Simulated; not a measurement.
Barrier of one jump, Na in HfS$_{2}$

Theory: DFT PBE+D3(BJ), scalar-relativistic, plane waves, PAW. Run with 420 eV cutoff, 3×3×3 k-mesh, Gaussian smearing of 0.02 eV, no spin polarisation.

Host crystal, relaxed:

```xyz
3
Lattice="3.6059 0.0000 0.0000 -1.8029 3.1228 0.0000 0.0000 0.0000 5.7704" Properties=species:S:1:pos:R:3 pbc="T T T"
Hf    0.0000    0.0000    0.0000
S     1.8029    1.0409    4.3140
S     0.0000    2.0818    1.4564
```

In a supercell of 12 host sites with charge +1, interstitial Na hops to an equivalent place, moving 3.61 Å between the relaxed ends. Climbing-image nudged elastic band at fixed cell with images 0 (start) to 6 (end), the path measured over all atoms, converged to 0.05 eV/Å; the order of the saddle wasn't checked, and the small cell leaves errors of about a tenth of an eV. At the top the atom squeezes straight between two others, where symmetry can hold a band on a ridge, so a bent path, such as one by way of a neighbouring hole, may have a much lower barrier.

Supercell rows in host cell vectors: 1 0 -1; 1 0 1; -2 -2 0. Na was set at (0.000, 0.000, 0.500) of the host cell.

At the relaxed start Na has 4 S at 2.54 Å, 2 S at 2.57 Å, 2 Hf at 3.06 Å.

Spin-orbit coupling is left out, which matters for the bands and energies of heavy elements.

What barrier does the band give, and what surrounds the atom at the top?

2.75 eV at image 3, where Na has 2 S at 2.09 Å, 4 S at 3.07 Å.

Cost: 1 run of about 13 core-minutes, on Intel Xeon Platinum 8488C (Sapphire Rapids) (shared hosts).